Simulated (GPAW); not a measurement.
# Cr (Im-3m) in GPAW: further runs

One crystal, Cr, is run at these levels: PBE, LDA, RPBE; tasks: single point.

Program: GPAW 26.7.0. These are calculated values, not measurements. Logs are shortened: lines on timing, memory, paths and dates and some standing lists are left out, and cuts for length are marked. The log counts tension as positive stress, the text compression.

### 1 Starting point

It takes space group Im-3m (No. 229, cubic). The conventional cell has a = 2.969 Å, b = 2.969 Å, c = 2.969 Å, α = 90.00°, β = 90.00°, γ = 90.00°. Around Cr (site symmetry m-3m) lie 8 Cr at 2.57 Å.

### 2 Single point, PBE, collinear spin, ferromagnetic start

run.py

```python
from ase.dft.bandgap import bandgap
from ase.io import read, write
from ase.units import GPa
from gpaw import GPAW, PW

atoms = read('POSCAR')
atoms.set_initial_magnetic_moments([3.0])

calc = GPAW(mode=PW(600),
            xc='PBE',
            kpts={'size': (12, 12, 12), 'gamma': True},
            occupations={'name': 'methfessel-paxton', 'order': 0, 'width': 0.028000000000000004},
            nbands=11,
            convergence={'density': 1e-05, 'energy': 1e-05},
            maxiter=150,
            txt='gpaw.txt')
atoms.calc = calc
energy = atoms.get_potential_energy()
forces = atoms.get_forces()
stress = atoms.get_stress()
calc.write('gs.gpw')
write('result.traj', atoms)
print(f'Energy: {energy:.6f} eV')
print('Forces (eV/A):')
print(forces.round(4))
print('Stress (GPa):', (stress / GPa).round(3))
print('Moments:', calc.get_magnetic_moments().round(3))
print('Fermi level:', round(calc.get_fermi_level(), 4), 'eV')
print(f'Gap: {bandgap(calc)[0]:.4f} eV, direct: {bandgap(calc, direct=True)[0]:.4f} eV')
```

POSCAR

```
Cr
1.0
   -1.4844496776      1.4844496776      1.4844496776
    1.4844496776     -1.4844496776      1.4844496776
    1.4844496776      1.4844496776     -1.4844496776
Cr
1
Direct
    0.0000000000      0.0000000000      0.0000000000
```

Potentials or basis: GPAW PAW data sets (gpaw-data 1.2.1), pw.

On the command line:

```sh
$ OMP_NUM_THREADS=1 python run.py
```

gpaw.txt:

```text
__  _  _
 | _ |_)|_||  |
 |__||  | ||/\| - 26.7.0

Input parameters:
  mode=PW(ecut=600.0),
  convergence={'density': 1e-05, 'energy': 1e-05},
  kpts=MonkhorstPack(size=(12, 12, 12), gamma=True),
  maxiter=150,
  nbands=11,
  occupations=Occupations(name='methfessel-paxton', order=0, width=0.028000000000000004),
  xc=XC(name='PBE')

Diagonalizing LCAO Hamiltonian
Converting LCAO to pw mode

       Cr

Atoms  # Å, Bohr magnetons
|   | symbol |        x |        y |        z |    initial magnetic moments |
|---|--------|----------|----------|----------|-----------------------------|
| 0 |     Cr | 0.000000 | 0.000000 | 0.000000 | ( 0.0000,  0.0000,  3.0000) |

Unit cell  # Å
| periodic |         x |         y |         z |  lengths |     angles |
|----------|-----------|-----------|-----------|----------|------------|
|      yes | -1.484450 |  1.484450 |  1.484450 | 2.571142 | 109.471221 |
|      yes |  1.484450 | -1.484450 |  1.484450 | 2.571142 | 109.471221 |
|      yes |  1.484450 |  1.484450 | -1.484450 | 2.571142 | 109.471221 |

Number of symmetries: 48
Symmetry operations  # r_c * U_cc + t_c -> r_c
|    | kind |            matrix            |
|----|------|------------------------------|
|  0 |  σ   |  1, 1, 1,  0, 0,-1,  0,-1, 0 |
|  1 |  C4  |  1, 1, 1,  0, 0,-1, -1, 0, 0 |
|  2 |  C2  |  1, 1, 1,  0,-1, 0,  0, 0,-1 |
|  3 |  S6  |  1, 1, 1,  0,-1, 0, -1, 0, 0 |
|  4 |  S6  |  1, 1, 1, -1, 0, 0,  0, 0,-1 |
|  5 |  C4  |  1, 1, 1, -1, 0, 0,  0,-1, 0 |
|  6 |  E   |  1, 0, 0,  0, 1, 0,  0, 0, 1 |
|  7 |  σ   |  1, 0, 0,  0, 1, 0, -1,-1,-1 |
|  8 |  σ   |  1, 0, 0,  0, 0, 1,  0, 1, 0 |
|  9 |  C3  |  1, 0, 0,  0, 0, 1, -1,-1,-1 |
| 10 |  C3  |  1, 0, 0, -1,-1,-1,  0, 1, 0 |
| 11 |  σ   |  1, 0, 0, -1,-1,-1,  0, 0, 1 |
| 12 |  σ   |  0, 1, 0,  1, 0, 0,  0, 0, 1 |
| 13 |  C2  |  0, 1, 0,  1, 0, 0, -1,-1,-1 |
| 14 |  C3  |  0, 1, 0,  0, 0, 1,  1, 0, 0 |
| 15 |  S4  |  0, 1, 0,  0, 0, 1, -1,-1,-1 |
| 16 |  S4  |  0, 1, 0, -1,-1,-1,  1, 0, 0 |
| 17 |  C3  |  0, 1, 0, -1,-1,-1,  0, 0, 1 |
| 18 |  C3  |  0, 0, 1,  1, 0, 0,  0, 1, 0 |
| 19 |  S4  |  0, 0, 1,  1, 0, 0, -1,-1,-1 |
| 20 |  σ   |  0, 0, 1,  0, 1, 0,  1, 0, 0 |
| 21 |  C3  |  0, 0, 1,  0, 1, 0, -1,-1,-1 |
| 22 |  C2  |  0, 0, 1, -1,-1,-1,  1, 0, 0 |
| 23 |  S4  |  0, 0, 1, -1,-1,-1,  0, 1, 0 |
| 24 |  C4  |  0, 0,-1,  1, 1, 1,  0,-1, 0 |
| 25 |  σ   |  0, 0,-1,  1, 1, 1, -1, 0, 0 |
| 26 |  S6  |  0, 0,-1,  0,-1, 0,  1, 1, 1 |
| 27 |  C2  |  0, 0,-1,  0,-1, 0, -1, 0, 0 |
| 28 |  C4  |  0, 0,-1, -1, 0, 0,  1, 1, 1 |
| 29 |  S6  |  0, 0,-1, -1, 0, 0,  0,-1, 0 |
| 30 |  S6  |  0,-1, 0,  1, 1, 1,  0, 0,-1 |
| 31 |  C4  |  0,-1, 0,  1, 1, 1, -1, 0, 0 |
| 32 |  C4  |  0,-1, 0,  0, 0,-1,  1, 1, 1 |
| 33 |  S6  |  0,-1, 0,  0, 0,-1, -1, 0, 0 |
| 34 |  σ   |  0,-1, 0, -1, 0, 0,  1, 1, 1 |
| 35 |  C2  |  0,-1, 0, -1, 0, 0,  0, 0,-1 |
| 36 |  C2  | -1, 0, 0,  1, 1, 1,  0, 0,-1 |
| 37 |  S6  | -1, 0, 0,  1, 1, 1,  0,-1, 0 |
| 38 |  S6  | -1, 0, 0,  0, 0,-1,  1, 1, 1 |
| 39 |  C2  | -1, 0, 0,  0, 0,-1,  0,-1, 0 |
| 40 |  C2  | -1, 0, 0,  0,-1, 0,  1, 1, 1 |
| 41 |  i   | -1, 0, 0,  0,-1, 0,  0, 0,-1 |
| 42 |  S4  | -1,-1,-1,  1, 0, 0,  0, 1, 0 |
| 43 |  C3  | -1,-1,-1,  1, 0, 0,  0, 0, 1 |
| 44 |  C3  | -1,-1,-1,  0, 1, 0,  1, 0, 0 |
| 45 |  σ   | -1,-1,-1,  0, 1, 0,  0, 0, 1 |
| 46 |  S4  | -1,-1,-1,  0, 0, 1,  1, 0, 0 |
| 47 |  C2  | -1,-1,-1,  0, 0, 1,  0, 1, 0 |

BZ-sampling:
  Number of BZ points: 1728
  Number of IBZ points: 72

  Monkhorst-Pack size: [12, 12, 12]
  Monkhorst-Pack shift: [0.041666666666666664, 0.041666666666666664, 0.041666666666666664]

K-points  # in reciprocal-cell coordinates
|     |                                coordinates |     weight |
|-----|--------------------------------------------|------------|
|   0 | ( -0.00000000,  -0.00000000,  -0.00000000) | 0.00057870 |
|   1 | (  0.08333333,  -0.00000000,  -0.00000000) | 0.00694444 |
|   2 | (  0.08333333,   0.08333333,  -0.08333333) | 0.00347222 |
|   3 | (  0.16666667,  -0.00000000,  -0.08333333) | 0.01388889 |
|   4 | (  0.16666667,  -0.00000000,  -0.00000000) | 0.00694444 |
|   5 | (  0.16666667,   0.08333333,  -0.08333333) | 0.01388889 |
|   6 | (  0.16666667,   0.16666667,  -0.16666667) | 0.00347222 |
|   7 | (  0.25000000,  -0.08333333,  -0.08333333) | 0.00462963 |
|   8 | (  0.25000000,  -0.00000000,  -0.08333333) | 0.02777778 |
|   9 | (  0.25000000,  -0.00000000,  -0.00000000) | 0.00694444 |
| ... |                                            |            |
|  71 | (  0.50000000,   0.50000000,   0.50000000) | 0.00057870 |

Plane wave coefficients: 466
Cutoff: 600.0 eV

Spin-components: 2 (collinear spins)
Bands:           11
Projectors:      6
Spin-degeneracy: 1
Datatype:        complex128

Parallelization:
  kpt:    1
  domain: 1
  band:   1

Density:
  Valence electrons: 6.0
  Components: 2
  Grid points: [15 15 15]
  Charge: 0.0  # |e|

Potential:
  Grid points: [15 15 15]

species:
  Cr:
    name:    Chromium
    Z:       24.0
    valence: 6
    core:    18
    charge:  0.0  # [|e|]
    compensation charges:
      type: gauss
      rc: 0.35  # [Å]
      lmax: 2
    cutoffs:
      filter: 2.14  # [Å]
      core: 3.04  # [Å]
    projectors
    | kind |    occ | energy [eV] | rcut [Å] |
    |------|--------|-------------|----------|
    |   4s |  1.000 |      -4.007 |    1.164 |
    |   4p |  0.000 |      -0.989 |    1.217 |
    |   3d |  5.000 |      -2.913 |    1.111 |
    |    s |        |      23.205 |    1.164 |
    |    p |        |      26.223 |    1.217 |
    |    d |        |      24.299 |    1.111 |

    Using partial waves for Cr as LCAO basis

Reference energy: -28582.377450  # eV

eigensolver:
  PPCG
  Converge bands: occupied
  niter=2

density mixing:
  MSR1-Mixer
  Pratt-step length: 0.05
  Maximum mixing coefficient: 0.75
  Old densities: 10
  SVD Regularization: 0.005
  Good broyden scale: 1.0
  Trust region scale: 1.0
  Backstep threshold: 4.0
  History deletion threshold: 6.0
  Fourier metric: weight=20.0, sigma=0.015

occupation numbers:
  Methfessel-Paxton:
    width: 0.0280  # eV
    order: 0

poisson solver:
  ecut: 4800.0  # eV

xc functional:
  name: PBE with 2 nearest neighbor stencil

convergence criteria:
- Maximum integral of absolute [dens]ity change: 1e-05 electrons / valence electron
- Maximum [total energy] change in last 3 cyles: 1e-05 eV / valence electron
- Maximum integral of absolute [eigenst]ate change: 4e-08 eV^2 / valence electron
maximum number of iterations: 150

SCF iterations
|iter     | |      energy | eigst |  dens |  magmom |
|---------|-|-------------|-------|-------|---------|
|iter:   1| |   -8.359153 | -0.22 |       |  +2.9978|
|iter:   2| |   -8.391374 | -1.99 | -0.45 |  +2.9147|
|iter:   3| |   -9.013089 | -1.93 | -0.48 |  +1.4799|
|iter:   4| |   -9.224408 | -1.62 | -0.66 |  -0.1115|
|iter:   5| |   -9.232526 | -2.39 | -1.12 |  -0.2338|
|iter:   6| |   -9.238122 | -2.78 | -1.36 |  +0.3176|
|iter:   7| |   -9.251251 | -2.88 | -1.29 |  +0.0105|
|iter:   8| |   -9.251301 | -4.58 | -2.32 |  -0.0110|
|iter:   9| |   -9.251309c| -5.80 | -2.78 |  +0.0047|
|iter:  10| |   -9.251321c| -5.60 | -2.90 |  -0.0024|
|iter:  11| |   -9.251321c| -7.89c| -3.45 |  +0.0002|
|iter:  12| |   -9.251321c| -7.87c| -4.09 |  -0.0001|
|iter:  13| |   -9.251321c| -8.18c| -4.75 |  +0.0000|
|iter:  14| |   -9.251321c| -9.15c| -5.50c|  -0.0000|

Converged in 14 steps
Energy contributions relative to reference atoms: (reference = -28582.377450)

Energy contributions:
  Kinetic:         -24.938883
  Coulomb:          17.343896
  Zero:              0.190321
  External:          0.000000
  Xc:               -1.846538
  Entropy:          -0.000235
  Spinorbit:         0.000000
  ----------------------------
  Free energy:      -9.251439
  Extrapolated:     -9.251321

dipole moment: (-3.671115, -3.671115, -3.671115)  # |e|*Ang

Total magnetic moment: (0.000000, 0.000000, -0.000001)

Local magnetic moments
|        x |        y |        z |
|----------|----------|----------|
| 0.000000 | 0.000000 | 0.000000 |  # Cr   0

Fermi level: 9.550
Eigenvalues  # (at kpt = [-0.000, -0.000, -0.000])
| band index |      eig [eV] | occ [0-1] |      eig [eV] | occ [0-1] |
|------------|---------------|-----------|---------------|-----------|
|          0 |         2.231 |     1.000 |         2.231 |     1.000 |
|          1 |         8.788 |     1.000 |         8.788 |     1.000 |
|          2 |         8.788 |     1.000 |         8.788 |     1.000 |
|          3 |         8.788 |     1.000 |         8.788 |     1.000 |
|          4 |        10.497 |     0.000 |        10.497 |     0.000 |
|          5 |        10.497 |     0.000 |        10.497 |     0.000 |
|          6 |        19.558 |     0.000 |        19.558 |     0.000 |
|          7 |        19.558 |     0.000 |        19.558 |     0.000 |
|          8 |        19.558 |     0.000 |        19.558 |     0.000 |
|          9 |        27.590 |     0.000 |        27.591 |     0.000 |
|         10 |        31.512 |     0.000 |        31.512 |     0.000 |

No gap
No difference between direct/indirect transitions

Forces  # eV/Ang
|       x |       y |        z |
|---------|---------|----------|
| 0.00000 | 0.00000 | -0.00000 |  # Cr   0

Stress tensor  # eV/Ang^3
|         x |         y |         z |
|-----------|-----------|-----------|
|  0.159308 | -0.000000 | -0.000000 |
| -0.000000 |  0.159308 |  0.000000 |
| -0.000000 |  0.000000 |  0.159308 |

# Writing to gs.gpw (mode='')
```

It took 30 s on 1 thread of Arm Neoverse N1, shared host; peak memory 0.14 GiB.

What came out:

```
Free energy            : -9.2514 eV
Pressure               : -25.5 GPa
Band gap on the k mesh : none (metal or under the smearing width)
Net moment             : 0.00 μB per cell
```

Caveat: the starting moments collapsed, and a magnetic state may lie lower; so large a pressure means that the cell lies far from this level's equilibrium, or that cutoff or potentials fall short.

### 3 Single point, LDA, collinear spin, ferromagnetic start

run.py: that of step 2 with these lines changed.

```diff
@@ -2,4 +2,5 @@
 from ase.io import read, write
-from ase.units import GPa
+from ase.units import Bohr, GPa
 from gpaw import GPAW, PW
+from gpaw.elf import elf_from_dft_calculation
 
@@ -9,5 +10,5 @@
 calc = GPAW(mode=PW(600),
-            xc='PBE',
+            xc='LDA',
             kpts={'size': (12, 12, 12), 'gamma': True},
-            occupations={'name': 'methfessel-paxton', 'order': 0, 'width': 0.028000000000000004},
+            occupations={'name': 'methfessel-paxton', 'order': 0, 'width': 0.1},
             nbands=11,
@@ -29 +30,7 @@
 print(f'Gap: {bandgap(calc)[0]:.4f} eV, direct: {bandgap(calc, direct=True)[0]:.4f} eV')
+
+# fields on the real-space grid
+write('density.cube', atoms, data=calc.get_pseudo_density() * Bohr**3)
+write('potential.cube', atoms, data=calc.get_electrostatic_potential())
+write('spin.cube', atoms, data=(calc.get_pseudo_density(spin=0) - calc.get_pseudo_density(spin=1)) * Bohr**3)
+write('elf.cube', atoms, data=elf_from_dft_calculation(calc).data)
```

POSCAR is that of step 2.

Potentials or basis: the program's PAW data sets (release 1.2.1) made for this functional, pw.

On the command line:

```sh
$ OMP_NUM_THREADS=1 python run.py
```

Run time: 29 s. Hardware: 1 thread of Arm Neoverse N1, shared host; peak memory 0.14 GiB.

It converged, with:

| Item | Value |
| --- | --- |
| Free energy | -10.2382 eV |
| Pressure | -39.3 GPa |
| Band gap on the k mesh | none (metal or under the smearing width) |
| Net moment | 0.00 μB per cell |

Levels at points of the mesh, in eV from the Fermi level:
Spin up:
```csv
k point,band 1,band 2,band 3,band 4,band 5,band 6,band 7
"(0.00, 0.00, 0.00)",-7.26,-0.74,-0.74,-0.74,0.92,0.92,5.96
"(0.50, 0.50, 0.00)",-3.78,-2.02,0.92,1.02,1.17,2.40,5.89
"(0.50, 0.50, 0.50)",-3.58,-3.58,2.07,2.07,2.07,5.87,8.64
```
Spin down:
```
           k point  band 1  band 2  band 3  band 4  band 5  band 6  band 7
(0.00, 0.00, 0.00)   -7.26   -0.74   -0.74   -0.74    0.92    0.92    5.96
(0.50, 0.50, 0.00)   -3.78   -2.02    0.92    1.02    1.17    2.40    5.89
(0.50, 0.50, 0.50)   -3.58   -3.58    2.07    2.07    2.07    5.87    8.64
```

Caveat: the starting moments collapsed, and a magnetic state may lie lower; the pressure on the cell as given is tens of GPa.

### 4 Single point, RPBE, collinear spin, ferromagnetic start

run.py

```python
from ase.dft.bandgap import bandgap
from ase.io import read, write
from ase.units import GPa
from gpaw import GPAW, PW

atoms = read('POSCAR')
atoms.set_initial_magnetic_moments([3.0])

calc = GPAW(mode=PW(600),
            xc='RPBE',
            kpts={'size': (12, 12, 12), 'gamma': True},
            occupations={'name': 'methfessel-paxton', 'order': 0, 'width': 0.05},
            nbands=11,
            convergence={'density': 1e-05, 'energy': 1e-05},
            maxiter=150,
            txt='gpaw.txt')
atoms.calc = calc
energy = atoms.get_potential_energy()
forces = atoms.get_forces()
stress = atoms.get_stress()
calc.write('gs.gpw')
write('result.traj', atoms)
print(f'Energy: {energy:.6f} eV')
print('Forces (eV/A):')
print(forces.round(4))
print('Stress (GPa):', (stress / GPa).round(3))
print('Moments:', calc.get_magnetic_moments().round(3))
print('Fermi level:', round(calc.get_fermi_level(), 4), 'eV')
print(f'Gap: {bandgap(calc)[0]:.4f} eV, direct: {bandgap(calc, direct=True)[0]:.4f} eV')
```

POSCAR is that of step 3.

Potentials or basis: the program's PAW data sets (release 1.2.1) made for this functional, pw.

On the command line:

```sh
$ OMP_NUM_THREADS=1 python run.py
```

gpaw.txt:

```text
__  _  _
 | _ |_)|_||  |
 |__||  | ||/\| - 26.7.0

Input parameters:
  mode=PW(ecut=600.0),
  convergence={'density': 1e-05, 'energy': 1e-05},
  kpts=MonkhorstPack(size=(12, 12, 12), gamma=True),
  maxiter=150,
  nbands=11,
  occupations=Occupations(name='methfessel-paxton', order=0, width=0.05),
  xc=XC(name='RPBE')

Diagonalizing LCAO Hamiltonian
Converting LCAO to pw mode

       Cr

Atoms  # Å, Bohr magnetons
|   | symbol |        x |        y |        z |    initial magnetic moments |
|---|--------|----------|----------|----------|-----------------------------|
| 0 |     Cr | 0.000000 | 0.000000 | 0.000000 | ( 0.0000,  0.0000,  3.0000) |

Unit cell  # Å
| periodic |         x |         y |         z |  lengths |     angles |
|----------|-----------|-----------|-----------|----------|------------|
|      yes | -1.484450 |  1.484450 |  1.484450 | 2.571142 | 109.471221 |
|      yes |  1.484450 | -1.484450 |  1.484450 | 2.571142 | 109.471221 |
|      yes |  1.484450 |  1.484450 | -1.484450 | 2.571142 | 109.471221 |

Number of symmetries: 48
Symmetry operations  # r_c * U_cc + t_c -> r_c
|    | kind |            matrix            |
|----|------|------------------------------|
|  0 |  σ   |  1, 1, 1,  0, 0,-1,  0,-1, 0 |
|  1 |  C4  |  1, 1, 1,  0, 0,-1, -1, 0, 0 |
|  2 |  C2  |  1, 1, 1,  0,-1, 0,  0, 0,-1 |
|  3 |  S6  |  1, 1, 1,  0,-1, 0, -1, 0, 0 |
|  4 |  S6  |  1, 1, 1, -1, 0, 0,  0, 0,-1 |
|  5 |  C4  |  1, 1, 1, -1, 0, 0,  0,-1, 0 |
|  6 |  E   |  1, 0, 0,  0, 1, 0,  0, 0, 1 |
|  7 |  σ   |  1, 0, 0,  0, 1, 0, -1,-1,-1 |
[... 163 lines left out ...]
|iter:  12| |   -8.737477c| -6.37 | -3.09 |  -0.0007|
|iter:  13| |   -8.737477c| -8.03c| -3.93 |  +0.0000|
|iter:  14| |   -8.737477c| -8.08c| -4.98 |  -0.0000|
|iter:  15| |   -8.737477c| -8.81c| -5.47c|  -0.0000|

Converged in 15 steps
Energy contributions relative to reference atoms: (reference = -28587.401651)

Energy contributions:
  Kinetic:         -25.801325
  Coulomb:          18.171973
  Zero:              0.210352
  External:          0.000000
  Xc:               -1.318214
  Entropy:          -0.000527
  Spinorbit:         0.000000
  ----------------------------
  Free energy:      -8.737741
  Extrapolated:     -8.737477

dipole moment: (-3.662925, -3.662925, -3.662925)  # |e|*Ang

Total magnetic moment: (0.000000, 0.000000, -0.000001)

Local magnetic moments
|        x |        y |        z |
|----------|----------|----------|
| 0.000000 | 0.000000 | 0.000001 |  # Cr   0

Fermi level: 9.629
Eigenvalues  # (at kpt = [-0.000, -0.000, -0.000])
| band index |      eig [eV] | occ [0-1] |      eig [eV] | occ [0-1] |
|------------|---------------|-----------|---------------|-----------|
|          0 |         2.339 |     1.000 |         2.339 |     1.000 |
|          1 |         8.894 |     1.000 |         8.894 |     1.000 |
|          2 |         8.894 |     1.000 |         8.894 |     1.000 |
|          3 |         8.894 |     1.000 |         8.894 |     1.000 |
|          4 |        10.611 |     0.000 |        10.611 |     0.000 |
|          5 |        10.611 |     0.000 |        10.611 |     0.000 |
|          6 |        20.717 |     0.000 |        20.717 |     0.000 |
|          7 |        20.717 |     0.000 |        20.717 |     0.000 |
|          8 |        20.717 |     0.000 |        20.717 |     0.000 |
|          9 |        31.480 |     0.000 |        31.480 |     0.000 |
|         10 |        32.100 |     0.000 |        32.097 |     0.000 |

No gap
No difference between direct/indirect transitions

Forces  # eV/Ang
|       x |       y |       z |
|---------|---------|---------|
| 0.00000 | 0.00000 | 0.00000 |  # Cr   0

Stress tensor  # eV/Ang^3
|         x |         y |         z |
|-----------|-----------|-----------|
|  0.129494 | -0.000000 | -0.000000 |
| -0.000000 |  0.129494 |  0.000000 |
| -0.000000 |  0.000000 |  0.129494 |

# Writing to gs.gpw (mode='')
```

stdout:

```text
Energy: -8.737477 eV
Forces (eV/A):
[[0. 0. 0.]]
Stress (GPa): [20.747 20.747 20.747  0.    -0.    -0.   ]
Moments: [0.]
Fermi level: 9.6288 eV
Gap: 0.0000 eV, direct: 0.0000 eV
```

Run time: 32 s. Hardware: 1 thread of Arm Neoverse N1, shared host; peak memory 0.14 GiB.

Results:

| Item | Value |
| --- | --- |
| Free energy | -8.7377 eV |
| Pressure | -20.7 GPa |
| Band gap on the k mesh | none (metal or under the smearing width) |
| Net moment | 0.00 μB per cell |

Caveat: the starting moments collapsed, and a magnetic state may lie lower; so large a pressure means that the cell lies far from this level's equilibrium, or that cutoff or potentials fall short.

(Continued in part 2 of 2.)
